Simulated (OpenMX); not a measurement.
# Ge (Fd-3m) in OpenMX: equation of state

How stiff is Ge in PBE, and what volume does it want? The cell is scaled to several volumes.

Everything below comes from runs of OpenMX 3.8.5. Logs are shortened: lines on timing, memory, paths and dates and some standing lists are left out, and cuts for length are marked.

## Step 1: The structure

Symmetry: Fd-3m, No. 227, cubic system. The conventional cell has a = 5.658 Å, b = 5.658 Å, c = 5.658 Å, α = 90.00°, β = 90.00°, γ = 90.00°. Around Ge (site symmetry -43m) lie 4 Ge at 2.45 Å.

## Step 2: Single point, PBE, 22.19 Å³/atom (volume scaled by 0.98)

File Ge.dat:

```
System.CurrrentDirectory             ./
System.Name                          Ge
DATA.PATH                            ./DFT_DATA13
level.of.stdout                      1
level.of.fileout                     0
Species.Number                       1
<Definition.of.Atomic.Species
  Ge  Ge7.0-s3p2d2           Ge_PBE13
Definition.of.Atomic.Species>

Atoms.Number                         2
Atoms.SpeciesAndCoordinates.Unit     FRAC
<Atoms.SpeciesAndCoordinates
    1  Ge    0.7500000000    0.7500000000    0.7500000000   2.000  2.000
    2  Ge    0.5000000000    0.5000000000    0.5000000000   2.000  2.000
Atoms.SpeciesAndCoordinates>

Atoms.UnitVectors.Unit               Ang
<Atoms.UnitVectors
     0.0000000000    2.8099234548    2.8099234548
     2.8099234548    0.0000000000    2.8099234548
     2.8099234548    2.8099234548    0.0000000000
Atoms.UnitVectors>

scf.XcType                           GGA-PBE
scf.SpinPolarization                 off
scf.ElectronicTemperature            580.226
scf.maxIter                          100
scf.EigenvalueSolver                 band
scf.Kgrid                            9 9 9
scf.Mixing.Type                      rmm-diisk
scf.Init.Mixing.Weight               0.05
scf.Min.Mixing.Weight                0.001
scf.Max.Mixing.Weight                0.3
scf.Mixing.History                   25
scf.Mixing.StartPulay                8
scf.criterion                        1.0e-8
MD.Type                              nomd
scf.Ngrid                            32 32 32
scf.energycutoff                     260.0
```

Potentials or basis: OpenMX 2013 PBE set, Ge7.0-s3p2d2, fixed grid of 32 × 32 × 32 points.

The run is started by

```console
openmx Ge.dat -nt 1 > Ge.std
```

Ge.out:

```text
Required cutoff energy (Ryd) for 3D-grids = 268.8279
      Used cutoff energy (Ryd) for 3D-grids = 268.8279, 268.8279, 268.8279
  Num. of grids of a-, b-, and c-axes = 32, 32, 32

  Num.Grid1.    32
  Num.Grid2.    32
  Num.Grid3.    32

  Cell_Volume =    299.440108383209 (Bohr^3)
  GridVol     =      0.009138186901 (Bohr^3)
  Cell vectors (bohr) of the grid cell (gtv)
    gtv_a =  0.000000000000,  0.165937043077,  0.165937043077
    gtv_b =  0.165937043077,  0.000000000000,  0.165937043077
    gtv_c =  0.165937043077,  0.165937043077,  0.000000000000
    |gtv_a| =  0.234670416819
    |gtv_b| =  0.234670416819
    |gtv_c| =  0.234670416819

***********************************************************

***********************************************************
                  SCF history at MD= 1
***********************************************************

   SCF=   1  NormRD=  1.000000000000  Uele= -3.036969350242
   SCF=   2  NormRD=  0.336508766927  Uele= -3.033639611144
   SCF=   3  NormRD=  0.317712051181  Uele= -3.030479679914
   SCF=   4  NormRD=  0.223331662726  Uele= -3.014170086648
   SCF=   5  NormRD=  0.157155734827  Uele= -3.002579415338
   SCF=   6  NormRD=  0.110720337264  Uele= -2.994381221699
   SCF=   7  NormRD=  0.078097321391  Uele= -2.988587694389
   SCF=   8  NormRD=  0.055148268740  Uele= -2.984489546809
   SCF=   9  NormRD=  0.001225235504  Uele= -2.974581701491
   SCF=  10  NormRD=  0.000152595737  Uele= -2.974333010908
   SCF=  11  NormRD=  0.000001767972  Uele= -2.974315444229
   SCF=  12  NormRD=  0.000000111361  Uele= -2.974315380704
   SCF=  13  NormRD=  0.000000029198  Uele= -2.974315358924
   SCF=  14  NormRD=  0.000000008155  Uele= -2.974315349031

***********************************************************
        Total energy (Hartree) at MD = 1
***********************************************************

  Uele.         -2.974315349031

  Ukin.          2.907209058264
  UH0.        -140.512526335827
  UH1.           0.008486195904
  Una.          -3.806070371771
  Unl.           1.231240793544
  Uxc0.         -2.557175828105
  Uxc1.         -2.557175828105
  Ucore.       134.999076825501
  Uhub.          0.000000000000
  Ucs.           0.000000000000
  Uzs.           0.000000000000
  Uzo.           0.000000000000
  Uef.           0.000000000000
  UvdW           0.000000000000
  Utot.        -10.286935490595

  Note:
[... 19 lines left out ...]
  (see also PRB 72, 045121(2005) for the energy contributions)

  Chemical potential (Hartree)      -0.156185834281

***********************************************************
           Eigenvalues (Hartree) of SCF KS-eq.
***********************************************************

   Chemical Potential (Hatree) =  -0.15618583428108
   Number of States            =   7.99999999999997
   Eigenvalues
              Up-spin           Down-spin

   kloop=0
   k1=  -0.44444 k2=  -0.44445 k3=  -0.44444

    1   -0.56386927644984  -0.56386927644984
    2   -0.43672011797517  -0.43672011797517
    3   -0.21320804346815  -0.21320804346815
    4   -0.21320783513997  -0.21320783513997
    5   -0.14972244141624  -0.14972244141624
    6   -0.01764145512207  -0.01764145512207
    7   -0.01764120394649  -0.01764120394649
    8    0.13904980718349   0.13904980718349
    9    0.21544325268336   0.21544325268336
   10    0.25791271677733   0.25791271677733
   [... 28 higher levels ...]

   kloop=1
   k1=  -0.44444 k2=  -0.44445 k3=  -0.33333

    1   -0.56624731148420  -0.56624731148420
    2   -0.42395736027365  -0.42395736027365
    3   -0.24844209731708  -0.24844209731708
    4   -0.22624570967157  -0.22624570967157
    5   -0.10770536183584  -0.10770536183584
    6   -0.02781617487060  -0.02781617487060
    7    0.00991997364832   0.00991997364832
    8    0.10252151916514   0.10252151916514
    9    0.19828770826873   0.19828770826873
   10    0.24839636405955   0.24839636405955
   [... 28 higher levels ...]

   [... 362 further k-points ...]

   kloop=364
   k1=   0.00000 k2=  -0.00000 k3=   0.00000

    1   -0.63514571395058  -0.63514571395058
    2   -0.16047114649476  -0.16047114649476
    3   -0.16045796357139  -0.16045796357139
    4   -0.16045795196320  -0.16045795196320
    5   -0.15046326931800  -0.15046326931800
    6   -0.06431194905894  -0.06431194905894
    7   -0.06424605139401  -0.06424605139401
    8   -0.06424605000068  -0.06424605000068
    9    0.10963487558307   0.10963487558307
   10    0.21406686703454   0.21406686703454
   [... 28 higher levels ...]

***********************************************************
                   Mulliken populations
***********************************************************

  Total spin moment (muB)   0.000000000

                    Up spin      Down spin     Sum           Diff
      1   Ge      2.000000000  2.000000000   4.000000000   0.000000000
      2   Ge      2.000000000  2.000000000   4.000000000   0.000000000

 Sum of MulP: up   =     4.00000 down          =     4.00000
              total=     8.00000 ideal(neutral)=     8.00000

  Decomposed Mulliken populations

    1   Ge          Up spin      Down spin     Sum           Diff
            multiple
  s           0    0.798123640  0.798123640   1.596247280   0.000000000
   sum over m      0.798123640  0.798123640   1.596247280   0.000000000
  s           1    0.016122256  0.016122256   0.032244512   0.000000000
   sum over m      0.016122256  0.016122256   0.032244512   0.000000000
  s           2   -0.003100713 -0.003100713  -0.006201425   0.000000000
   sum over m     -0.003100713 -0.003100713  -0.006201425   0.000000000
   sum over m+mul  0.811145183  0.811145183   1.622290367   0.000000000
  px          0    0.371769957  0.371769957   0.743539913   0.000000000
  py          0    0.371770142  0.371770142   0.743540284   0.000000000
  pz          0    0.371770157  0.371770157   0.743540314   0.000000000
   sum over m      1.115310256  1.115310256   2.230620512   0.000000000
  px          1   -0.003940373 -0.003940373  -0.007880746   0.000000000
  py          1   -0.003940302 -0.003940302  -0.007880604   0.000000000
  pz          1   -0.003940293 -0.003940293  -0.007880586   0.000000000
   sum over m     -0.011820968 -0.011820968  -0.023641936   0.000000000
   sum over m+mul  1.103489288  1.103489288   2.206978576   0.000000000
  d3z^2-r^2   0    0.020965038  0.020965038   0.041930075   0.000000000
  dx^2-y^2    0    0.020965095  0.020965095   0.041930190   0.000000000
  dxy         0    0.022081792  0.022081792   0.044163583   0.000000000
  dxz         0    0.022081781  0.022081781   0.044163562   0.000000000
  dyz         0    0.022081792  0.022081792   0.044163583   0.000000000
   sum over m      0.108175497  0.108175497   0.216350994   0.000000000
  d3z^2-r^2   1   -0.003979220 -0.003979220  -0.007958439   0.000000000
  dx^2-y^2    1   -0.003979226 -0.003979226  -0.007958452   0.000000000
  dxy         1   -0.004950498 -0.004950498  -0.009900995   0.000000000
  dxz         1   -0.004950500 -0.004950500  -0.009901000   0.000000000
  dyz         1   -0.004950525 -0.004950525  -0.009901050   0.000000000
   sum over m     -0.022809968 -0.022809968  -0.045619936   0.000000000
   sum over m+mul  0.085365529  0.085365529   0.170731057   0.000000000

    2   Ge          Up spin      Down spin     Sum           Diff
            multiple
  s           0    0.798123640  0.798123640   1.596247280   0.000000000
   sum over m      0.798123640  0.798123640   1.596247280   0.000000000
  s           1    0.016122256  0.016122256   0.032244512   0.000000000
   sum over m      0.016122256  0.016122256   0.032244512   0.000000000
  s           2   -0.003100713 -0.003100713  -0.006201425   0.000000000
   sum over m     -0.003100713 -0.003100713  -0.006201425   0.000000000
   sum over m+mul  0.811145183  0.811145183   1.622290367   0.000000000
  px          0    0.371769957  0.371769957   0.743539913   0.000000000
  py          0    0.371770142  0.371770142   0.743540284   0.000000000
  pz          0    0.371770157  0.371770157   0.743540314   0.000000000
   sum over m      1.115310256  1.115310256   2.230620512   0.000000000
  px          1   -0.003940373 -0.003940373  -0.007880746   0.000000000
  py          1   -0.003940302 -0.003940302  -0.007880604   0.000000000
  pz          1   -0.003940293 -0.003940293  -0.007880586   0.000000000
   sum over m     -0.011820968 -0.011820968  -0.023641936   0.000000000
   sum over m+mul  1.103489288  1.103489288   2.206978576   0.000000000
  d3z^2-r^2   0    0.020965038  0.020965038   0.041930075   0.000000000
  dx^2-y^2    0    0.020965095  0.020965095   0.041930190   0.000000000
  dxy         0    0.022081792  0.022081792   0.044163583   0.000000000
  dxz         0    0.022081781  0.022081781   0.044163562   0.000000000
  dyz         0    0.022081792  0.022081792   0.044163583   0.000000000
   sum over m      0.108175497  0.108175497   0.216350994   0.000000000
  d3z^2-r^2   1   -0.003979220 -0.003979220  -0.007958439   0.000000000
  dx^2-y^2    1   -0.003979226 -0.003979226  -0.007958452   0.000000000
  dxy         1   -0.004950498 -0.004950498  -0.009900995   0.000000000
  dxz         1   -0.004950500 -0.004950500  -0.009901000   0.000000000
  dyz         1   -0.004950525 -0.004950525  -0.009901050   0.000000000
   sum over m     -0.022809968 -0.022809968  -0.045619936   0.000000000
   sum over m+mul  0.085365529  0.085365529   0.170731057   0.000000000

***********************************************************
       xyz-coordinates (Ang) and forces (Hartree/Bohr)
***********************************************************

<coordinates.forces
  2
    1    Ge     4.21489   4.21489   4.21489   0.000130106893  0.000130043676  0.000130082033
    2    Ge     2.80992   2.80992   2.80992  -0.000130106893 -0.000130043676 -0.000130082033
coordinates.forces>

***********************************************************
       Fractional coordinates of the final structure
***********************************************************

     1     Ge     0.75000000000000   0.75000000000000   0.75000000000000
     2     Ge     0.50000000000000   0.50000000000000   0.50000000000000
```

Run time: 48 s. Hardware: 1 thread of AMD EPYC 9R45 (Zen 5), shared host; peak memory 0.45 GiB.

What came out:

```
Free energy            : -279.9221 eV
Band gap on the k mesh : 0.27 eV, direct
```

Caveat: an odd mesh through Γ misses points on the zone boundary, where band edges often lie; the basis of atomic orbitals isn't converged, which shifts pressures, moduli and gaps.

## Step 3: Single point, PBE, 23.09 Å³/atom (volume scaled by 1.02)

Changes to Ge.dat since step 2:

```diff
@@ -19,5 +19,5 @@
 <Atoms.UnitVectors
-     0.0000000000    2.8099234548    2.8099234548
-     2.8099234548    0.0000000000    2.8099234548
-     2.8099234548    2.8099234548    0.0000000000
+     0.0000000000    2.8476450493    2.8476450493
+     2.8476450493    0.0000000000    2.8476450493
+     2.8476450493    2.8476450493    0.0000000000
 Atoms.UnitVectors>
```

Potentials or basis: OpenMX 2013 PBE set, Ge7.0-s3p2d2, fixed grid of 32 × 32 × 32 points.

The run is started by

```console
openmx Ge.dat -nt 1 > Ge.std
```

It took 48 s on 1 thread of AMD EPYC 9R45 (Zen 5), shared host; peak memory 0.44 GiB.

Results (log left out):

```
Free energy            : -279.9834 eV
Band gap on the k mesh : none (metal or under the smearing width)
```

Caveat: the basis of atomic orbitals isn't converged, which shifts pressures, moduli and gaps.

## Step 4: Single point, PBE, 21.73 Å³/atom (volume scaled by 0.96)

Changes to Ge.dat since step 3:

```diff
@@ -19,5 +19,5 @@
 <Atoms.UnitVectors
-     0.0000000000    2.8476450493    2.8476450493
-     2.8476450493    0.0000000000    2.8476450493
-     2.8476450493    2.8476450493    0.0000000000
+     0.0000000000    2.7906767997    2.7906767997
+     2.7906767997    0.0000000000    2.7906767997
+     2.7906767997    2.7906767997    0.0000000000
 Atoms.UnitVectors>
```

The run is started by

```console
openmx Ge.dat -nt 1 > Ge.std
```

Run time: 46 s. Hardware: 1 thread of AMD EPYC 9R45 (Zen 5), shared host; peak memory 0.45 GiB.

It converged, with:

- Free energy: -279.8759 eV
- Band gap on the k mesh: 0.36 eV, indirect (least direct gap 0.47 eV)

Caveat: an odd mesh through Γ misses points on the zone boundary, where band edges often lie; the basis of atomic orbitals isn't converged, which shifts pressures, moduli and gaps.

## Step 5: Single point, PBE, 23.54 Å³/atom (volume scaled by 1.04)

Changes to Ge.dat since step 4:

```diff
@@ -19,5 +19,5 @@
 <Atoms.UnitVectors
-     0.0000000000    2.7906767997    2.7906767997
-     2.7906767997    0.0000000000    2.7906767997
-     2.7906767997    2.7906767997    0.0000000000
+     0.0000000000    2.8661367691    2.8661367691
+     2.8661367691    0.0000000000    2.8661367691
+     2.8661367691    2.8661367691    0.0000000000
 Atoms.UnitVectors>
```

The run is started by

```console
openmx Ge.dat -nt 1 > Ge.std
```

Wall time 43 s (1 thread of AMD EPYC 9R45 (Zen 5), shared host); peak memory 0.42 GiB.

It converged, with:

* Free energy: -280.0008 eV
* Band gap on the k mesh: none (metal or under the smearing width)

Caveat: the basis of atomic orbitals isn't converged, which shifts pressures, moduli and gaps.

## Step 6: Single point, PBE, 21.28 Å³/atom (volume scaled by 0.94)

Changes to Ge.dat since step 5:

```diff
@@ -19,5 +19,5 @@
 <Atoms.UnitVectors
-     0.0000000000    2.8661367691    2.8661367691
-     2.8661367691    0.0000000000    2.8661367691
-     2.8661367691    2.8661367691    0.0000000000
+     0.0000000000    2.7711609388    2.7711609388
+     2.7711609388    0.0000000000    2.7711609388
+     2.7711609388    2.7711609388    0.0000000000
 Atoms.UnitVectors>
```

Potentials or basis: OpenMX 2013 PBE set, Ge7.0-s3p2d2, fixed grid of 32 × 32 × 32 points.

The run is started by

```console
openmx Ge.dat -nt 1 > Ge.std
```

Wall time 48 s (1 thread of AMD EPYC 9R45 (Zen 5), shared host); peak memory 0.46 GiB.

The run converged. Its results:

```yaml
Free_energy: -279.8179 eV
Band_gap_on_the_k_mesh: 0.43 eV, indirect (least direct gap 0.67 eV)
```

Caveat: an odd mesh through Γ misses points on the zone boundary, where band edges often lie; the basis of atomic orbitals isn't converged, which shifts pressures, moduli and gaps.

## Step 7: Single point, PBE, 24.00 Å³/atom (volume scaled by 1.06)

Changes to Ge.dat since step 6:

```diff
@@ -19,5 +19,5 @@
 <Atoms.UnitVectors
-     0.0000000000    2.7711609388    2.7711609388
-     2.7711609388    0.0000000000    2.7711609388
-     2.7711609388    2.7711609388    0.0000000000
+     0.0000000000    2.8843929095    2.8843929095
+     2.8843929095    0.0000000000    2.8843929095
+     2.8843929095    2.8843929095    0.0000000000
 Atoms.UnitVectors>
```

The run is started by

```console
openmx Ge.dat -nt 1 > Ge.std
```

Wall time 44 s (1 thread of AMD EPYC 9R45 (Zen 5), shared host); peak memory 0.42 GiB.

The run converged. Its results:

* Free energy: -280.0104 eV
* Band gap on the k mesh: none (metal or under the smearing width)

Caveat: the basis of atomic orbitals isn't converged, which shifts pressures, moduli and gaps.

## Step 8: Equation of state, PBE

Potentials or basis: OpenMX 2013 PBE set, Ge7.0-s3p2d2, fixed grid of 32 × 32 × 32 points.

This step only gathers the single runs of the series.

Results:

```
Equilibrium volume : 24.42 Å³/atom (rough: see the caveat)
Bulk modulus       : 59 GPa (rough)
```

Energy against volume, from the lowest point:
```
volume (Å³/atom)  energy (meV/atom)
          21.281              96.27
          21.733              67.26
          22.186              44.18
          22.639              26.49
          23.092              13.51
          23.545               4.82
          23.997               0.00
```

Caveat: the minimum lies near or beyond the end of the volumes run; volumes in these bases differ from converged ones by about 1 %, for some elements by several; the basis of atomic orbitals isn't converged, which shifts pressures, moduli and gaps.
